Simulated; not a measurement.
The system is Si2Mo.

```xyz
3
Lattice="-1.6000 1.6000 3.9305 1.6000 -1.6000 3.9305 1.6000 1.6000 -3.9305" Properties=species:S:1:pos:R:3 pbc="T T T"
Mo    0.0000    0.0000    0.0000
Si    0.0000    0.0000    5.2433
Si    0.0000    0.0000    2.6177
```

Base run:

| Property | Result |
| --- | --- |
| Program | unnamed code |
| Functional | LDA |
| Potentials or basis | all-electron LAPW, scalar-relativistic |
| Cutoff | 205 eV (chosen from the basis error) |
| Basis error allowed | 0.002 eV/atom |
| k mesh | 12 × 12 × 12 |
| Occupations | fermi-dirac, width 0.05 eV |
| Spin | no spin polarisation |

Its results: pressure -6.1 GPa; largest force 0.375 eV/Å.

Task: The run is repeated on the same cell with these changes: functional from LDA to r2SCAN. What comes out?

Result: Pressure -1.4 GPa; largest force 0.356 eV/Å.

Timing: of two timed runs behind this (inputs of 3 atoms), the shorter took 17 s of wall time and the longer 20 s, on 2 threads of Intel Xeon Platinum 8375C (Ice Lake). The hosts were shared with other jobs. The program was a development build.
